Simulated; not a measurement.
A 10-atom cell of BaPbO3 started from a crystallographic database, relaxed with r2SCAN. It is orthorhombic, Imma (No. 74); conventional cell a = 6.046 Å, b = 8.536 Å, c = 6.118 Å, 15.79 Å³ an atom. Around Ba lie 7 O at 2.69–3.05 Å; around Pb lie 6 O at 2.17 Å; around O lie 2 Pb at 2.17 Å and 2 Ba at 2.81 Å; around O lie 2 Pb at 2.17 Å and 3 Ba at 2.69–3.05 Å.

```yaml
crystal:
  lattice:
    - [-3.02306, 4.26788, 3.05892]
    - [3.02306, -4.26788, 3.05892]
    - [3.02306, 4.26788, -3.05892]
  atoms:
    - { symbol: Ba, position: [0.24531, 0.99531, 0.25000] }
    - { symbol: Ba, position: [0.75469, 0.00469, 0.75000] }
    - { symbol: Pb, position: [0.50000, 0.50000, 0.00000] }
    - { symbol: Pb, position: [0.00000, 0.50000, 0.50000] }
    - { symbol: O, position: [0.21394, 0.50000, 0.21394] }
    - { symbol: O, position: [0.78606, 0.00000, 0.28606] }
    - { symbol: O, position: [0.78606, 0.50000, 0.78606] }
    - { symbol: O, position: [0.21394, 0.00000, 0.71394] }
    - { symbol: O, position: [0.68517, 0.43517, 0.25000] }
    - { symbol: O, position: [0.31483, 0.56483, 0.75000] }
```

4 runs of the program on this cell differ in the functional (and in the settings that go with it). Levels are in eV from each run's valence top; v1 is the last filled band, c1 the first empty one.

Run A, mean stress 0.0 GPa (compression positive):
```tsv
point	v2	v1	c1	c2
Γ	-0.11	0.00	0.29	5.39
X	-0.20	-0.02	3.29	5.22
F₀	-0.52	-0.25	3.57	4.22
Λ₀	-0.57	-0.14	3.55	4.20
R	-0.10	-0.09	3.40	5.21
W	-0.39	-0.39	3.98	3.98
```

Run B, mean stress -2.1 GPa (compression positive):
```tsv
point	v2	v1	c1	c2
Γ	-0.08	0.00	1.11	6.79
X	-0.50	-0.01	4.86	7.05
F₀	-0.75	-0.39	5.17	5.88
Λ₀	-0.77	-0.29	5.16	5.86
R	-0.36	-0.06	4.97	7.04
W	-0.62	-0.62	5.62	5.62
```

Run C, mean stress -4.6 GPa (compression positive):
```tsv
point	v2	v1	c1	c2
Γ	-0.15	0.00	0.21	4.74
X	-0.11	-0.01	2.85	4.65
F₀	-0.49	-0.17	3.11	3.69
Λ₀	-0.54	-0.06	3.09	3.67
R	-0.12	0.00	2.97	4.64
W	-0.30	-0.30	3.49	3.49
```

Run D, mean stress -1.8 GPa (compression positive):
```tsv
point	v2	v1	c1	c2
Γ	-0.09	0.00	0.62	6.10
X	-0.34	-0.01	4.00	6.07
F₀	-0.61	-0.33	4.31	4.99
Λ₀	-0.66	-0.22	4.29	4.97
R	-0.22	-0.07	4.12	6.06
W	-0.50	-0.50	4.74	4.74
```

Question: Match the runs to LDA, r2SCAN, r2SCANh, PBE0.

Answer: A is r2SCAN, B is PBE0, C is LDA, D is r2SCANh. In order of the gap: LDA 0.21, r2SCAN 0.29, r2SCANh 0.62, PBE0 1.11 eV. The stress vanishes for r2SCAN, which relaxed the cell.

The values are computed, spin-unpolarised, and not measurements.

Spin-orbit coupling is left out; in compounds of Pb, Bi, Tl or Hg it can lower a gap by up to about 1 eV, split its edges or invert the bands.

The stress of a hybrid is loosely converged in these runs.

The meshes of the hybrids are coarse, so their gaps aren't converged to the digits shown.

Wall times with 10 atoms in the input: LDA single point, 6.8 s; PBE band structure, 11 s; r2SCAN single point, 14 s; PBE relaxation, 44 s; r2SCAN relaxation, 54 s; PBE0 single point, 2.9 min; r2SCANh single point, 4 min. They ran on 4 threads of Arm Neoverse V2. Launch command: `dft run input.yaml --threads 4 --pin off --max-ram 7372MiB --backend cpu --events-out ev --progress --plain --runs-dir out`. The times give a sense of scale, and aren't a controlled comparison. The hosts were shared, and the program was a development build.
